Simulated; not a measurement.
Relaxing ScB2 (AlB2-type structure)

**What was measured.** A cell as deposited of hexagonal ScB2 (space group P6/mmm), temperature not stated, from the Crystallography Open Database (1967), has a, c = 3.150, 3.520 Å and 10.08 Å³/atom.

Method: PBE, scalar-relativistic; no spin polarisation; PAW, 420 eV, 12×12×10 k-mesh, Gaussian smearing of 0.05 eV; PAW files: the program's generated set soft_2.

The start was a prototype's sites filled with these elements; the Crystallography Open Database holds the compound in this structure.

The start, 1 % over the database's volume:

```yaml
crystal:
  lattice:
    - [3.19387, 0.00000, 0.00000]
    - [-1.59693, 2.76597, 0.00000]
    - [0.00000, 0.00000, 3.45820]
  atoms:
    - { symbol: Sc, position: [0.00000, 0.00000, 0.00000] }
    - { symbol: B, position: [0.33333, 0.66667, 0.50000] }
    - { symbol: B, position: [0.66667, 0.33333, 0.50000] }
```

The steps in volume:

```
run  level    k-mesh                    kind  V (Å³/atom)  P (GPa)  E − E(final) (meV/atom)  gap on the mesh (eV)
  1    PBE  12×12×10  cell and atoms relaxed        10.04      0.0                      0.0                 metal
```

The final structure (symmetry read at 0.01 Å). It takes space group P6/mmm (No. 191, hexagonal). Conventional cell: a = 3.144 Å, b = 3.144 Å, c = 3.520 Å, α = 90.00°, β = 90.00°, γ = 120.00°. Sc (site symmetry 6/mmm) has 12 B at 2.53 Å as nearest neighbours. B (site symmetry -6m2) is surrounded by 3 B at 1.82 Å. (Neighbours are counted to 15 % beyond the shortest distance.)

At the final geometry the gap, band path included, is zero (metallic). The equation of state gives B0 = 190 GPa and B0′ = 3.8. Against the elements' standard states, run alike and uncorrected, the formation energy is -0.84 eV/atom. 

**Why it comes out so.**

The calculation's cell holds 17 valence electrons, an odd number. Without magnetic order each band takes two, so one stays part-filled and the crystal must be a metal. (Only strong correlation, outside this picture, could make a Mott insulator of it.)

**Comparison.** The computed cell (3.144, 3.520 Å, 10.04 Å³/atom) differs from the database's by −0.4 % in volume, about −0.1 % in length. Agreement this close is partly luck: the calculation is for a static lattice, the crystal has zero-point motion and thermal expansion, roughly 0.7 to 1.6 % in volume at 300 K (room temperature assumed) by Grüneisen's rule, γ·3k_BT/(B0·V0) with γ of 1 to 2.5.

Spin polarisation wasn't tried.

Wall time of the runs with 3 atoms in the input, where recorded: PBE fixed-volume relaxation (7 runs), 6.3 to 7 s each; PBE cell relaxation, 9.5 s; PBE single point, 14 s. They ran on 2 threads of Arm Neoverse V1. Launch command: `dft run input.yaml --threads 2 --pin off --max-ram 2662MiB --backend cpu --events-out ev --progress --plain --runs-dir out`. Each time covers all that its run computed. The hosts were shared with other jobs. The program was a development build.
